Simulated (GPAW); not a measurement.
Here is a GPAW 26.7.0 calculation.

run.py

```python
from ase import Atoms
from ase.dft.bandgap import bandgap
from ase.io import write
from ase.units import GPa
from gpaw import GPAW, PW, setup_paths

setup_paths.insert(0, '.')

atoms = Atoms(['As', 'As', 'Ga', 'Ga'],
              cell=[[3.9935904432, 0.0, 0.0],
                    [-1.9967952216, 3.4585507761, 0.0],
                    [0.0, 0.0, 6.58610919]],
              scaled_positions=[[0.6666666667, 0.3333333333, 0.8740159],
                                [0.3333333333, 0.6666666667, 0.3740159],
                                [0.6666666667, 0.3333333333, 0.4999841],
                                [0.3333333333, 0.6666666667, 0.9999841]],
              pbc=True)

calc = GPAW(mode=PW(600),
            xc='PBEsol',
            kpts={'size': (8, 8, 4), 'gamma': True},
            occupations={'name': 'fermi-dirac', 'width': 0.05},
            nbands=18,
            convergence={'density': 1e-05, 'energy': 1e-05},
            maxiter=150,
            txt='gpaw.txt')
atoms.calc = calc
energy = atoms.get_potential_energy()
forces = atoms.get_forces()
stress = atoms.get_stress()
calc.write('gs.gpw')
write('result.traj', atoms)
print(f'Energy: {energy:.6f} eV')
print('Forces (eV/A):')
print(forces.round(4))
print('Stress (GPa):', (stress / GPa).round(3))
print('Fermi level:', round(calc.get_fermi_level(), 4), 'eV')
print(f'Gap: {bandgap(calc)[0]:.4f} eV, direct: {bandgap(calc, direct=True)[0]:.4f} eV')
```

Potentials or basis: PAW data sets generated in the run's folder for this functional, pw.

The run is started by

```bash
$ gpaw-setup -f PBEsol As Ga
$ OMP_NUM_THREADS=1 python run.py
```

Task: What does it give for the band gap on the k mesh?

Result: 0.47 eV, direct.

Task: Estimate the pressure.

Result: 0.7 GPa.

Task: Predict the largest force.

Result: 0.014 eV/Å.

Stress tensor (GPa, compression positive):
```
0.80 0.00 0.00
0.00 0.80 0.00
0.00 0.00 0.63
```

A k mesh can miss the band edges.

Cost: the PBEsol single point behind this (4 atoms in its input) took 34 s (wall time) on one thread of Arm Neoverse V2. The host was shared with other jobs.
